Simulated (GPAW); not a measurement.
Input of a GPAW 26.7.0 run:

Contents of run.py:

```python
from ase.eos import EquationOfState
from ase.io import Trajectory
from ase.spacegroup import crystal
from ase.units import GPa
from gpaw import GPAW, PW, setup_paths

setup_paths.insert(0, '.')

# Ga 4a
# N 4d
atoms = crystal(['Ga', 'N'],
                basis=[[0.0, 0.0, 0.0],
                       [0.25, 0.25, 0.75]],
                spacegroup=216, setting=1,  # F-43m
                cellpar=[4.50700122, 4.50700122, 4.50700122, 90.0, 90.0, 90.0],
                primitive_cell=True)

traj = Trajectory('eos.traj', 'w')
volumes, energies = [], []
for x in [0.94, 0.96, 0.98, 1.0, 1.02, 1.04, 1.06]:
    a = atoms.copy()
    a.set_cell(atoms.cell * x**(1 / 3), scale_atoms=True)
    calc = GPAW(mode=PW(800),
                xc='GGA_X_PW91+GGA_C_PW91',
                kpts={'size': (10, 10, 10), 'gamma': True},
                occupations={'name': 'fermi-dirac', 'width': 0.05},
                nbands=11,
                convergence={'density': 1e-05, 'energy': 1e-05},
                maxiter=150,
                txt=f'eos-{x:.2f}.txt')
    a.calc = calc
    energies.append(a.get_potential_energy(force_consistent=True))
    volumes.append(a.get_volume())
    p = -a.get_stress()[:3].mean() / GPa
    calc.write(f'eos-{x:.2f}.gpw')
    traj.write(a)
    print(f'{x:.2f} {volumes[-1]:10.4f} A^3 {energies[-1]:14.6f} eV {p:9.3f} GPa', flush=True)

v0, e0, B = EquationOfState(volumes, energies, eos='birchmurnaghan').fit()
print(f'V0 = {v0:.4f} A^3, E0 = {e0:.6f} eV, B0 = {B / GPa:.2f} GPa')
```

Potentials or basis: PAW data sets generated in the run's folder for this functional, pw.

Command:

```sh
$ gpaw-setup -f GGA_X_PW91+GGA_C_PW91 Ga N
$ OMP_NUM_THREADS=1 python run.py
```

**Question.** What does it give for the bulk modulus?

**Answer.** 183 GPa (rough).

**Question.** Predict the equilibrium volume.

**Answer.** 12.13 Å³/atom (rough: see the caveat).

Energy against volume, from the lowest point:
```tsv
volume (Å³/atom)	energy (meV/atom)
10.757	111.09
10.986	73.95
11.215	45.45
11.444	24.54
11.673	10.43
11.902	2.39
12.131	0.00
```

Caveat: the data sets keep Ga 3d, Li 1s and Be 1s frozen, and some such compounds lay over 1.5 % in volume off other programs; the minimum lies near or beyond the end of the volumes run.

Timing: the PW91 equation of state behind this (2 atoms in its input) needed 1.7 min of wall time on one thread of Arm Neoverse V1. The host was shared with other jobs, which can slow a run.
